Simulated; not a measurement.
# HfOs (Pm-3m): notebook

One crystal, HfOs, is run at these levels: PBE, PBE+D3(BJ), PBE+D4; tasks: relaxation of cell and atoms.

Everything below comes from runs of the program. Logs are shortened: lines on timing, memory, paths and dates and some standing lists are left out, and cuts for length are marked.

## 1. The crystal as given

The structure is cubic, space group Pm-3m (No. 221). Conventional cell: a = 3.239 Å, b = 3.239 Å, c = 3.239 Å, α = 90.00°, β = 90.00°, γ = 90.00°. Os (site symmetry m-3m) is surrounded by 8 Hf at 2.81 Å. Hf (site symmetry m-3m) is surrounded by 8 Os at 2.81 Å.

## 2. Relaxation of cell and atoms, PBE

File input.yaml:

```yaml
crystal:
  lattice:
    - [3.239, 0.0, 0.0]
    - [0.0, 3.239, 0.0]
    - [0.0, 0.0, 3.239]
  atoms:
    - { symbol: Os, position: [0.5, 0.5, 0.5] }
    - { symbol: Hf, position: [0.0, 0.0, 0.0] }
kpoints:
  mp_grid: { grid: [8, 8, 8] }
scf:
  occupations: { method: fermi_dirac, width: 0.05 }
hamiltonian:
  xc: pbe
  pseudopotentials: { kind: all_electron, lapw: { basis_error: 0.001 } }
output:
  forces: true
  stress: true
relax:
  f_tol: 0.005
  max_steps: 60
  cell: {}
```

Potentials or basis: all-electron LAPW, scalar-relativistic.

Run with:

```
> dft run input.yaml --threads 1 --pin off --max-ram 3072MiB --backend cpu --events-out ev --progress --plain --runs-dir out
```

The program printed:

```text
Warning: RAYON_NUM_THREADS=1 ignored (pool sized by the plan → 1); use --threads N
The last accepted step is kept in <dir> (removed where the run ends without a failure and the disk answers)
LAPW: plane waves up to 8.791 Å⁻¹, error target 1.0e-3 eV per atom; small_component_spin mean_spin; Hf in spheres of 1.382 Å, 42 of its electrons in bands, Dirac shells []; Os in spheres of 1.338 Å, 40 of its electrons in bands, Dirac shells [] (how accurate: hamiltonian.pseudopotentials.lapw.basis_error, Limitations)
Engine: dft, aarch64-unknown-linux-gnu
Pseudopotentials: kind: all_electron
Pseudopotential: Os, LAPW, valence charge 40, lapw/all_electron/scalar/gaussian/Os, Koelling and Harmon's equation, gaussian nucleus
Pseudopotential: Hf, LAPW, valence charge 42, lapw/all_electron/scalar/gaussian/Hf, Koelling and Harmon's equation, gaussian nucleus
Functional definition: PBE
  parameter kappa = 0.804
  parameter beta = 0.06672455060314922
  exchange = pbe_x(kappa = kappa, mu = beta*pi^2/3)
  correlation = pbe_c(beta = beta)
Crystal: 2 atoms, lattice volume = 33.981 Å³
Basis set: ecut = 294.4649288261535 eV, 389 PW (Γ), exchange–correlation at level 2
Bands: 50, of which v1, the nominal top of the filled ones, is band 41 counted from 1 (40 counted from 0)
Symmetry: 48 space group operations
Space group: Pm-3m (ITA 221), of the structure as read, at distance tolerance 3.2e-5 Å
k-points: 35 of 512
Non-local potential: Os, projectors of the file, none
Non-local potential: Hf, projectors of the file, none
Initial density: superposition of atomic densities (chi_scale 0.1, normalization cell, long waves kept (reshape's long-wave potential 0.00 eV rms))
Initial wavefunctions: plane waves of lowest kinetic energy (no species holds an atomic orbital)
Functional: x = pbe(κ = 0.804, μ = 0.2195149727645171), c = pbe(β = 0.06672455060314922)
iter 1 solved again at ethr=5.82e-4 eV; its pass at ethr=1.00e-1 eV (dr2=4.77e-1 eV) is discarded
SCF iter   1: F=—  HF=-879677.737328 eV  |F-HF|=—  |Δ(HF+E_count)|=         —  Δρ=3.39e-2  dr2=4.78e-1  ethr=5.82e-4  ⟨swp⟩=2.6  Hψ=10537  notcnv=0
preconditioner: auto → Resta (q_TF=auto, 3.160 Å⁻¹)  ε∞=5.0  [insulator: Δε(μ)=0.140 eV  Ē_g=18.069 eV  σ=0.050 eV  W_gap=0.57  n_scr=18 (ndim 8)  ℏωp=36.0 eV  f_vac=0.000  D(μ)=0.36/eV (n_scr^D=0)  ε∞_Penn≈5.0]
SCF iter   2: F=—  HF=-879677.496164 eV  |F-HF|=—  |Δ(HF+E_count)|=   2.41e-1  Δρ=1.73e-2  dr2=9.68e-2  ethr=5.82e-4  ⟨swp⟩=2.0  Hψ=5420  notcnv=0
SCF iter   3: F=—  HF=-879677.475918 eV  |F-HF|=—  |Δ(HF+E_count)|=   2.02e-2  Δρ=1.22e-2  dr2=7.74e-2  ethr=1.18e-4  ⟨swp⟩=2.0  Hψ=5119  notcnv=0
iter 4 solved again at ethr=8.04e-6 eV; its pass at ethr=9.44e-5 eV (dr2=6.59e-3 eV) is discarded
SCF iter   4: F=—  HF=-879677.452961 eV  |F-HF|=—  |Δ(HF+E_count)|=   2.30e-2  Δρ=4.98e-3  dr2=6.59e-3  ethr=8.04e-6  ⟨swp⟩=2.0  Hψ=8493  notcnv=0
SCF iter   5: F=—  HF=-879677.454568 eV  |F-HF|=—  |Δ(HF+E_count)|=         —  Δρ=3.43e-3  dr2=7.82e-3  ethr=8.04e-6  ⟨swp⟩=2.0  Hψ=5116  notcnv=0
the basis was enlarged: its passes take 533.9 KiB over the memory plan, 1 of 1 planned eigensolver slots
SCF iter   6: F=—  HF=-879677.452239 eV  |F-HF|=—  |Δ(HF+E_count)|=   2.33e-3  Δρ=9.85e-4  dr2=4.35e-4  ethr=8.04e-6  ⟨swp⟩=2.0  Hψ=5016  notcnv=0
SCF iter   7: F=—  HF=-879677.452252 eV  |F-HF|=—  |Δ(HF+E_count)|=   1.31e-5  Δρ=3.83e-4  dr2=4.78e-5  ethr=5.31e-7  ⟨swp⟩=2.0  Hψ=5121  notcnv=0
SCF iter   8: F=—  HF=-879677.452249 eV  |F-HF|=—  |Δ(HF+E_count)|=   2.90e-6  Δρ=1.47e-4  dr2=6.29e-6  ethr=5.83e-8  ⟨swp⟩=2.0  Hψ=5121  notcnv=0
SCF iter   9: F=—  HF=-879677.452249 eV  |F-HF|=—  |Δ(HF+E_count)|=   2.19e-7  Δρ=2.12e-5  dr2=1.87e-7  ethr=7.68e-9  ⟨swp⟩=2.0  Hψ=5121  notcnv=0
SCF iter  10: F=-879677.452249 eV  HF=-879677.452249 eV  |F-HF|=1.16e-9  |Δ(HF+E_count)|=   4.20e-8  Δρ=5.30e-6  dr2=7.61e-9  ethr=2.27e-10  ⟨swp⟩=2.0  Hψ=5121  notcnv=0
SCF 1 converged in 10 iterations: F = -879677.452249 eV  dr2 = 7.61e-9
relax step   1: F+E_penalty+E_count = -879677.45224938 eV  Δ(F+E_penalty+E_count) = +0.000e0 eV  max|allowed force component| = 3.550e-30 eV/Å  Δτ_max = 0.0000 Å  P = +4.521 GPa  Ω = 33.981 Å³  (10 SCF iters, accepted)
Crystal: 2 atoms, lattice volume = 36.637 Å³
Basis set: ecut = 280.05629544407293 eV, 389 PW (Γ), exchange–correlation at level 2
Initial density: handed on by an earlier stage of this run
Initial wavefunctions: those handed on with the density
iter 1 solved again at ethr=2.62e-5 eV; its pass at ethr=1.00e-1 eV (dr2=2.14e-2 eV) is discarded
SCF iter   1: F=—  HF=-879677.397173 eV  |F-HF|=—  |Δ(HF+E_count)|=         —  Δρ=5.18e-3  dr2=2.15e-2  ethr=2.62e-5  ⟨swp⟩=3.8  Hψ=8539  notcnv=0
preconditioner: auto → Kerker (q_TF=auto, 3.120 Å⁻¹)  [metal: Δε(μ)=0.072 eV  Ē_g=18.243 eV  σ=0.050 eV  W_gap=0.33  n_scr=18 (ndim 8)  ℏωp=34.7 eV  f_vac=0.000  D(μ)=0.44/eV (n_scr^D=0)]
iter 2 solved again at ethr=2.18e-6 eV; its pass at ethr=2.62e-5 eV (dr2=1.79e-3 eV) is discarded
SCF iter   2: F=—  HF=-879677.392645 eV  |F-HF|=—  |Δ(HF+E_count)|=   4.53e-3  Δρ=2.12e-3  dr2=1.79e-3  ethr=2.18e-6  ⟨swp⟩=2.0  Hψ=8621  notcnv=0
SCF iter   3: F=—  HF=-879677.390802 eV  |F-HF|=—  |Δ(HF+E_count)|=   1.84e-3  Δρ=1.51e-3  dr2=1.88e-3  ethr=2.18e-6  ⟨swp⟩=2.0  Hψ=5073  notcnv=0
SCF iter   4: F=—  HF=-879677.390367 eV  |F-HF|=—  |Δ(HF+E_count)|=   4.35e-4  Δρ=6.00e-4  dr2=2.65e-4  ethr=2.18e-6  ⟨swp⟩=2.0  Hψ=4844  notcnv=0
SCF iter   5: F=—  HF=-879677.390356 eV  |F-HF|=—  |Δ(HF+E_count)|=   1.14e-5  Δρ=3.39e-4  dr2=8.77e-5  ethr=3.23e-7  ⟨swp⟩=2.0  Hψ=5123  notcnv=0
SCF iter   6: F=—  HF=-879677.390324 eV  |F-HF|=—  |Δ(HF+E_count)|=   3.21e-5  Δρ=1.53e-4  dr2=1.75e-5  ethr=1.07e-7  ⟨swp⟩=2.0  Hψ=5123  notcnv=0
SCF iter   7: F=—  HF=-879677.390320 eV  |F-HF|=—  |Δ(HF+E_count)|=   3.60e-6  Δρ=7.12e-5  dr2=2.82e-6  ethr=2.14e-8  ⟨swp⟩=2.0  Hψ=5123  notcnv=0
SCF iter   8: F=—  HF=-879677.390320 eV  |F-HF|=—  |Δ(HF+E_count)|=   2.30e-7  Δρ=2.38e-5  dr2=2.67e-7  ethr=3.44e-9  ⟨swp⟩=2.0  Hψ=5123  notcnv=0
SCF iter   9: F=-879677.390320 eV  HF=-879677.390320 eV  |F-HF|=7.68e-9  |Δ(HF+E_count)|=   3.42e-8  Δρ=5.25e-6  dr2=1.00e-8  ethr=3.26e-10  ⟨swp⟩=2.0  Hψ=5123  notcnv=0
SCF 2 converged in 9 iterations: F = -879677.390320 eV  dr2 = 1.00e-8
relax step   2: F+E_penalty+E_count = -879677.39031965 eV  Δ(F+E_penalty+E_count) = +6.193e-2 eV  max|allowed force component| = 3.533e-31 eV/Å  Δτ_max = 0.0000 Å  P = -10.936 GPa  Ω = 36.637 Å³  (9 SCF iters, rejected (line search))
Crystal: 2 atoms, lattice volume = 34.717 Å³
Basis set: ecut = 290.28783951602446 eV, 389 PW (Γ), exchange–correlation at level 2
iter 1 solved again at ethr=1.34e-5 eV; its pass at ethr=1.00e-1 eV (dr2=1.10e-2 eV) is discarded
SCF iter   1: F=—  HF=-879677.465081 eV  |F-HF|=—  |Δ(HF+E_count)|=         —  Δρ=3.88e-3  dr2=1.10e-2  ethr=1.34e-5  ⟨swp⟩=3.8  Hψ=8550  notcnv=0
preconditioner: auto → Resta (q_TF=auto, 3.148 Å⁻¹)  ε∞=4.7  [insulator: Δε(μ)=0.240 eV  Ē_g=18.623 eV  σ=0.050 eV  W_gap=0.75  n_scr=18 (ndim 8)  ℏωp=35.7 eV  f_vac=0.000  D(μ)=0.27/eV (n_scr^D=0)  ε∞_Penn≈4.7]
SCF iter   2: F=—  HF=-879677.463287 eV  |F-HF|=—  |Δ(HF+E_count)|=   1.79e-3  Δρ=2.27e-3  dr2=2.62e-3  ethr=1.34e-5  ⟨swp⟩=2.0  Hψ=5116  notcnv=0
SCF iter   3: F=—  HF=-879677.461620 eV  |F-HF|=—  |Δ(HF+E_count)|=   1.67e-3  Δρ=8.42e-4  dr2=4.92e-4  ethr=3.20e-6  ⟨swp⟩=2.0  Hψ=5063  notcnv=0
iter 4 solved again at ethr=3.22e-8 eV; its pass at ethr=6.00e-7 eV (dr2=2.64e-5 eV) is discarded
SCF iter   4: F=—  HF=-879677.461465 eV  |F-HF|=—  |Δ(HF+E_count)|=   1.54e-4  Δρ=2.54e-4  dr2=2.64e-5  ethr=3.22e-8  ⟨swp⟩=2.0  Hψ=8667  notcnv=0
SCF iter   5: F=—  HF=-879677.461455 eV  |F-HF|=—  |Δ(HF+E_count)|=   9.84e-6  Δρ=1.32e-4  dr2=7.51e-6  ethr=3.22e-8  ⟨swp⟩=2.0  Hψ=5121  notcnv=0
SCF iter   6: F=—  HF=-879677.461453 eV  |F-HF|=—  |Δ(HF+E_count)|=   2.30e-6  Δρ=5.27e-5  dr2=1.41e-6  ethr=9.16e-9  ⟨swp⟩=2.0  Hψ=5121  notcnv=0
SCF iter   7: F=—  HF=-879677.461453 eV  |F-HF|=—  |Δ(HF+E_count)|=   3.08e-7  Δρ=2.33e-5  dr2=2.62e-7  ethr=1.72e-9  ⟨swp⟩=2.0  Hψ=5121  notcnv=0
SCF iter   8: F=-879677.461453 eV  HF=-879677.461453 eV  |F-HF|=3.91e-8  |Δ(HF+E_count)|=   3.63e-8  Δρ=7.46e-6  dr2=3.13e-8  ethr=3.19e-10  ⟨swp⟩=2.0  Hψ=5121  notcnv=0
SCF 3 converged in 8 iterations: F = -879677.461453 eV  dr2 = 3.13e-8
relax step   3: F+E_penalty+E_count = -879677.46145281 eV  Δ(F+E_penalty+E_count) = -9.203e-3 eV  max|allowed force component| = 5.588e-31 eV/Å  Δτ_max = 0.0000 Å  P = -0.420 GPa  Ω = 34.717 Å³  (8 SCF iters, accepted)
Crystal: 2 atoms, lattice volume = 34.653 Å³
Basis set: ecut = 290.64431999449624 eV, 389 PW (Γ), exchange–correlation at level 2
iter 1 solved again at ethr=1.61e-8 eV; its pass at ethr=1.00e-1 eV (dr2=1.32e-5 eV) is discarded
SCF iter   1: F=—  HF=-879677.461543 eV  |F-HF|=—  |Δ(HF+E_count)|=         —  Δρ=1.31e-4  dr2=1.25e-5  ethr=1.61e-8  ⟨swp⟩=4.8  Hψ=8846  notcnv=0
preconditioner: auto → Resta (q_TF=auto, 3.149 Å⁻¹)  ε∞=4.7  [insulator: Δε(μ)=0.240 eV  Ē_g=18.599 eV  σ=0.050 eV  W_gap=0.76  n_scr=18 (ndim 8)  ℏωp=35.7 eV  f_vac=0.000  D(μ)=0.28/eV (n_scr^D=0)  ε∞_Penn≈4.7]
SCF iter   2: F=—  HF=-879677.461541 eV  |F-HF|=—  |Δ(HF+E_count)|=   1.86e-6  Δρ=7.61e-5  dr2=2.93e-6  ethr=1.52e-8  ⟨swp⟩=2.0  Hψ=5121  notcnv=0
SCF iter   3: F=—  HF=-879677.461540 eV  |F-HF|=—  |Δ(HF+E_count)|=   1.86e-6  Δρ=2.88e-5  dr2=5.66e-7  ethr=3.57e-9  ⟨swp⟩=2.0  Hψ=5121  notcnv=0
iter 4 solved again at ethr=3.66e-11 eV; its pass at ethr=6.90e-10 eV (dr2=3.00e-8 eV) is discarded
SCF iter   4: F=—  HF=-879677.461539 eV  |F-HF|=—  |Δ(HF+E_count)|=   2.02e-7  Δρ=8.68e-6  dr2=3.00e-8  ethr=3.66e-11  ⟨swp⟩=2.0  Hψ=8667  notcnv=0
SCF iter   5: F=-879677.461539 eV  HF=-879677.461539 eV  |F-HF|=1.23e-8  |Δ(HF+E_count)|=   1.54e-8  Δρ=4.67e-6  dr2=9.33e-9  ethr=3.66e-11  ⟨swp⟩=2.0  Hψ=5121  notcnv=0
SCF 4 converged in 5 iterations: F = -879677.461539 eV  dr2 = 9.33e-9
relax step   4: F+E_penalty+E_count = -879677.46153938 eV  Δ(F+E_penalty+E_count) = -8.657e-5 eV  max|allowed force component| = 4.602e-31 eV/Å  Δτ_max = 0.0000 Å  P = -0.014 GPa  Ω = 34.653 Å³  (5 SCF iters, accepted)
iter 1 solved again at ethr=1.85e-11 eV; its pass at ethr=1.00e-1 eV (dr2=1.52e-8 eV) is discarded
SCF iter   1: F=—  HF=-879677.461540 eV  |F-HF|=—  |Δ(HF+E_count)|=         —  Δρ=3.47e-6  dr2=3.47e-9  ethr=1.85e-11  ⟨swp⟩=6.9  Hψ=11128  notcnv=0
preconditioner: auto → Resta (q_TF=auto, 3.149 Å⁻¹)  ε∞=4.7  [insulator: Δε(μ)=0.240 eV  Ē_g=18.598 eV  σ=0.050 eV  W_gap=0.76  n_scr=18 (ndim 8)  ℏωp=35.7 eV  f_vac=0.000  D(μ)=0.28/eV (n_scr^D=0)  ε∞_Penn≈4.7]
SCF iter   2: F=-879677.461540 eV  HF=-879677.461540 eV  |F-HF|=5.01e-9  |Δ(HF+E_count)|=   2.56e-7  Δρ=2.38e-6  dr2=3.32e-9  ethr=1.18e-11 (applied; sched 4.23e-12)  ⟨swp⟩=3.0  Hψ=5213  notcnv=0
SCF 5 converged in 2 iterations: F = -879677.461540 eV  dr2 = 3.32e-9
relax step   5: F+E_penalty+E_count = -879677.46153981 eV  Δ(F+E_penalty+E_count) = -4.256e-7 eV  max|allowed force component| = 3.780e-31 eV/Å  Δτ_max = 0.0000 Å  P = -0.014 GPa  Ω = 34.653 Å³  stress off target by 1.39e-2 GPa  SCF on the basis re-selected at this cell (its energy is not comparable with the rows above)  (2 SCF iters)
basis re-selected at this cell: Δ(F+E_penalty+E_count) = -4.256e-7 eV, ΔP = -0.000 GPa vs the last step (what re-selecting the basis moved, after the strain that the cell walked since its last selection, with what the two solves' SCF thresholds leave and, on support functions, any second-order correction that the steps lacked; it is no measure of the basis error at this ecutwfc). This SCF's stress stands 1.39e-2 GPa from its target on what of the cell is left free (relax.cell.stress_tol is 5.00e-2 GPa) and its largest allowed force component is 3.78e-31 eV/Å (relax.f_tol is 5.00e-3 eV/Å): within both
SCF converged after 2 iterations
Free energy (F): -879677.461540 eV
Harris-Foulkes:  -879677.461540 eV  (|F-HF|=5.01e-9)
Internal energy: -879677.459049 eV  (E = F + TS)
E sigma→0 (E₀):  -879677.460294 eV
Entropy (-TS):   -0.002491 eV (-1.245 meV/atom)
Fermi energy:    26.318929 eV
--- Per-component energies (eV) ---
  E_band       = -6379.965615
  E_kinetic    = 985792.183063
  E_xc         = -17675.191442
  E_electrostatic = -1847794.450670  (all electrons and nuclei)
  E_smearing   = -0.002491  (= −TS)
  E_closure    = 0.000000  (closes the sum)
  E_atoms      = -879657.832332  (free atoms, spherical and without spin; not in F)
  Σ components = -879677.461540   (vs F -879677.461540, Δ=0.00e0)
  Basis errors (estimates in eV, not in F): energy 2.8e-4 per atom: plane waves 2.3e-4 (1.2e-4 summed), levels above the bands 3.5e-93, relativity 7.2e-8, radial functions 4.5e-5, core shells 9.8e-7; eigenvalues (radial functions only) 1.6e-6; not estimated: angular momenta, meshes, grids; target (lapw.basis_error) 1.0e-3; muffin-tin radii Hf 1.391 Å, Os 1.347 Å
--- Forces (eV/Å), atoms counted from 1 ---
  atom   1  Os    -0.00000000     0.00000000     0.00000000
  atom   2  Hf     0.00000000    -0.00000000     0.00000000
  max |Σ_I F_I| component: 6.25e-31 eV/Å
--- Stress (GPa, compression-positive) ---
       -0.013859       0.000000      -0.000000
        0.000000      -0.013859      -0.000000
       -0.000000      -0.000000      -0.013859
  P = ⅓ Tr σ = -0.0139 GPa (-0.139 kbar)
--- Relaxed structure (4 steps of the walk, 3 accepted, 1 SCFs on fresh bases) ---
  F+E_penalty+E_count = -879677.46153981 eV   max|allowed force component| = 3.780e-31 eV/Å   (the final SCF, on the basis selected at the relaxed cell)
  cell:  # Å, volume = 34.6530 Å³
    - [3.2602193188421653, 1.2839532962581572e-34, 6.419766481290786e-35]
    - [1.2839532962581572e-34, 3.2602193188421653, 0.0]
    - [6.419766481290786e-35, 0.0, 3.2602193188421653]
  atoms:
    - { symbol: Os, position: [0.5, 0.5, 0.5] }
    - { symbol: Hf, position: [-1.7603884063589637e-49, 2.464543768902549e-49, 4.224932175261514e-49] }
```

Wall time 1.9 min (1 thread of Arm Neoverse N1, shared host); peak memory 0.38 GiB.

Results:

```
Free energy                            : -879677.4615 eV
Relaxed volume                         : 17.33 Å³/atom
Relaxed cell                           : a = 3.260 Å, b = 3.260 Å, c = 3.260 Å, α = 90.00°, β = 90.00°, γ = 90.00°
Space group after relaxing (to 0.05 Å) : Pm-3m (No. 221)
Energy gained by relaxing              : 4.6 meV/atom
Ionic steps                            : 4
Pressure after relaxing                : 0.0 GPa
```

The path:
```tsv
step	energy change (eV)	largest force (eV/Å)	volume (Å³)
1	0.0000	0.0000	33.98
2	-0.0092	0.0000	34.72
3	-0.0093	0.0000	34.65
4	-0.0093	0.0000	34.65
```

Final structure:
```xyz
2
Lattice="3.2602 0.0000 0.0000 0.0000 3.2602 0.0000 0.0000 0.0000 3.2602" Properties=species:S:1:pos:R:3 pbc="T T T"
Os    1.6301    1.6301    1.6301
Hf    0.0000    0.0000    0.0000
```

The run has no spin-orbit coupling, so splittings on Hf, Os are missing. PBE usually gives volumes a little too large and moduli too small.

## 3. Relaxation of cell and atoms, PBE+D3(BJ)

input.yaml: that of step 2 with these lines changed.

```diff
@@ -14,2 +14,3 @@
   xc: pbe
+  dispersion: d3bj
   pseudopotentials: { kind: all_electron, lapw: { basis_error: 0.001 } }
```

Potentials or basis: all-electron LAPW, scalar-relativistic.

Run with:

```
> dft run input.yaml --threads 1 --pin off --max-ram 3072MiB --backend cpu --events-out ev --progress --plain --runs-dir out
```

It took 91 s on 1 thread of Arm Neoverse N1, shared host; peak memory 0.38 GiB.

It converged, with:

```yaml
Free_energy: -879678.5815 eV
Relaxed_volume: 16.92 Å³/atom
Relaxed_cell: a = 3.234 Å, b = 3.234 Å, c = 3.234 Å, α = 90.00°, β = 90.00°, γ = 90.00°
Space_group_after_relaxing_to_0.05_Å: Pm-3m (No. 221)
Energy_gained_by_relaxing: 0.2 meV/atom
Ionic_steps: 3
Pressure_after_relaxing: 0.0 GPa
```

Step by step:
```csv
step,energy change (eV),largest force (eV/Å),volume (Å³)
1,0.0000,0.0000,33.98
2,-0.0005,0.0000,33.84
3,-0.0005,0.0000,33.84
```

Final structure:
```
Os Hf
1.0
     3.23437    0.00000    0.00000
     0.00000    3.23437    0.00000
     0.00000    0.00000    3.23437
Os Hf
1 1
Direct
  0.50000 0.50000 0.50000
  0.00000 0.00000 0.00000
```

Spin-orbit coupling is left out, which matters for the levels of Hf, Os.

## 4. Relaxation of cell and atoms, PBE+D4

input.yaml: that of step 3 with these lines changed.

```diff
@@ -14,3 +14,3 @@
   xc: pbe
-  dispersion: d3bj
+  dispersion: d4
   pseudopotentials: { kind: all_electron, lapw: { basis_error: 0.001 } }
```

Run with:

```
> dft run input.yaml --threads 1 --pin off --max-ram 3072MiB --backend cpu --events-out ev --progress --plain --runs-dir out
```

Wall time 88 s (1 thread of Arm Neoverse N1, shared host); peak memory 0.38 GiB.

Results (log left out):

```yaml
Free_energy: -879678.3138 eV
Relaxed_volume: 17.02 Å³/atom
Relaxed_cell: a = 3.241 Å, b = 3.241 Å, c = 3.241 Å, α = 90.00°, β = 90.00°, γ = 90.00°
Space_group_after_relaxing_to_0.05_Å: Pm-3m (No. 221)
Energy_gained_by_relaxing: 0.0 meV/atom
Ionic_steps: 3
Pressure_after_relaxing: 0.0 GPa
```

Final structure:
```cif
data_structure
_symmetry_space_group_name_H-M 'P 1'
_symmetry_Int_Tables_number 1
_cell_length_a 3.2410
_cell_length_b 3.2410
_cell_length_c 3.2410
_cell_angle_alpha 90.000
_cell_angle_beta 90.000
_cell_angle_gamma 90.000
_cell_volume 34.04
loop_
_atom_site_label
_atom_site_type_symbol
_atom_site_fract_x
_atom_site_fract_y
_atom_site_fract_z
_atom_site_occupancy
Os1 Os 0.50000 0.50000 0.50000 1
Hf1 Hf 0.00000 0.00000 0.00000 1
```

The run has no spin-orbit coupling, so splittings on Hf, Os are missing.

## 5. The runs side by side

| level | pressure (GPa) | relaxed volume (Å³/atom) |
| --- | --- | --- |
| PBE | 0.0 | 17.33 |
| PBE+D3(BJ) | 0.0 | 16.92 |
| PBE+D4 | 0.0 | 17.02 |

Alike in all rows: task relaxation of cell and atoms; potentials or basis all-electron LAPW, scalar-relativistic; no spin polarisation; cell relaxed; k mesh 8 × 8 × 8; smearing fermi-dirac 0.05 eV; basis error allowed 0.001 eV/atom.

Compare energies only between runs with the same functional and basis.
